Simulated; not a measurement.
Runs of the program on Sn. Symmetry: I4_1/amd, No. 141, tetragonal system. The conventional cell has a = 5.880 Å, b = 5.880 Å, c = 3.199 Å, α = 90.00°, β = 90.00°, γ = 90.00°. Sn (site symmetry -4m2) is surrounded by 6 Sn at 3.05 to 3.20 Å.

```csv
task,level,cell,k mesh,cutoff (eV),smearing,basis error allowed,mesh quality,gap on the mesh (eV),pressure (GPa),relaxed volume (Å³/atom)
single point,PBE,as given,9 × 9 × 9,208,gaussian 0.026 eV,0.001 eV/atom,not flagged,none,1.4,-
single point,PBE,as given,9 × 9 × 9,208,gaussian 0.012 eV,0.001 eV/atom,not flagged,none,1.4,-
phonons,LDA,as given,7 × 7 × 7,225,fermi-dirac 0.05 eV,0.001 eV/atom,coarse,none,-,-
single point,PBE,as given,5 × 5 × 5,182,fermi-dirac 0.03 eV,0.003 eV/atom,coarse,none,(a),-
single point,PBE,as given,4 × 4 × 4,182,fermi-dirac 0.02 eV,0.003 eV/atom,coarse,none,1.2,-
single point,LDA,as given,9 × 9 × 9,208,gaussian 0.02 eV,0.001 eV/atom,not flagged,none,(b),-
relaxation of cell and atoms,revPBE+D4,relaxed,9 × 9 × 9,-,fermi-dirac 0.05 eV,0.001 eV/atom,not flagged,-,0.0,27.10
single point,PBE,as given,9 × 9 × 9,208,gaussian 0.022 eV,0.001 eV/atom,not flagged,none,1.4,-
single point,PBE,as given,9 × 9 × 9,208,gaussian 0.011 eV,0.001 eV/atom,not flagged,none,1.4,-
relaxation of cell and atoms,RPBE,relaxed,9 × 9 × 9,-,fermi-dirac 0.05 eV,0.001 eV/atom,not flagged,-,0.0,29.28
band structure,r2SCAN,as given,9 × 9 × 9,208,fermi-dirac 0.05 eV,0.001 eV/atom,not flagged,-,-0.1,-
band structure,PBE,as given,9 × 9 × 9,208,fermi-dirac 0.05 eV,0.001 eV/atom,not flagged,-,1.4,-
```

Alike in all rows: potentials or basis all-electron LAPW, scalar-relativistic; no spin polarisation.

**Question.** Estimate the missing entries.

**Answer.** (a) 1.8; (b) -2.8.

Caveats: some runs use coarse meshes; the k mesh is thin for a metal, which can move the energy by tens of meV per atom (some runs); spin-orbit coupling is left out, which moves the levels of the heavy elements (some runs); a metal's response needs a denser mesh (some runs).

A k mesh can miss the band edges, and the runs leave out spin-orbit coupling on Sn.

A gap of «none» marks a metal or a gap under the smearing width.

Wall times: LDA single point (2 atoms), 15 s; PBE single point (6 runs, 2 atoms), 4.3 to 26 s each; PBE band structure (2 atoms), 26 s; r2SCAN band structure (2 atoms), 41 s; RPBE cell relaxation (2 atoms), 65 s; revPBE+D4 cell relaxation (2 atoms), 92 s; LDA phonon run, 2.5 min. They ran on one thread of Arm Neoverse N1 or Arm Neoverse V1. Launch command: `dft run input.yaml --threads 1 --pin off --max-ram 3072MiB --backend cpu --events-out ev --progress --plain --runs-dir out`. The times give a sense of scale, and aren't a controlled comparison. The hosts were shared, so the times are rough. The program was a development build.
